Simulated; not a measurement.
A run of the program:

The input input.yaml:

```yaml
crystal:
  lattice:
    - [1.40198823, 0.809438282, 3.6070378002]
    - [-1.40198823, 0.809438282, 3.6070378002]
    - [0.0, -1.618876564, 3.6070378002]
  atoms:
    - { symbol: Co, position: [0.001852, 0.004797, 0.002109], spin: 2.0 }
    - { symbol: "N", position: [0.540238, 0.566997, 0.570176] }
    - { symbol: C, position: [0.421481, 0.441271, 0.459762] }
kpoints:
  mp_grid: { grid: [11, 11, 11] }
scf:
  occupations: { method: fermi_dirac, width: 0.05 }
hamiltonian:
  xc: pbesol
  pseudopotentials: { kind: all_electron, lapw: { basis_error: 0.001 } }
magnetization:
  spin_polarized: true
output:
  forces: true
  stress: true
  eigenvalues: true
  populations: true
```

Potentials or basis: all-electron LAPW, scalar-relativistic.

Run with:

```bash
$ dft run input.yaml --threads 4 --pin off --max-ram 12288MiB --backend cpu --events-out ev --progress --plain --runs-dir out
```

Hardware: 4 threads of AMD EPYC 9R45 96-Core Processor (Zen 5) (shared host).

**Question.** Estimate the wall time of this run.

**Answer.** Wall time 110 s on 4 threads of AMD EPYC 9R45 96-Core Processor (Zen 5), on a shared host, peak memory 3.5 GiB. Counts: scf iterations 14, plane waves 975, k points 666, bands 24.
